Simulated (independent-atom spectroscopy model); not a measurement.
Calculated for a thin film: kinematic factor at the mean atomic weight, Rutherford cross section in the laboratory frame with L'Ecuyer screening, area = atoms × cross section. Energy loss, isotope splitting and nuclear resonances are left out, resolution is ideal, and atoms about as light as the ion give no peak. Conditions: 1.5 MeV ⁴He ions, scattering angle 150°.

Task: Which composition gives this spectrum?

```csv
energy (keV),relative intensity
1333,44.3
1392,100.0
```

In this model the signal per atom, relative to the largest, is 0.443 for the peak at 1333, 1.00 for the peak at 1392.

A. Hg₄I₇
B. HgI
C. HgI₂
D. Hg₂I

Result: B. Assignments: 1333 I, 1392 Hg. Intensity over signal per atom gives I 44.3/0.443 ≈ 100, Hg 100.0/1.00 ≈ 100, in the ratio 1 : 1.
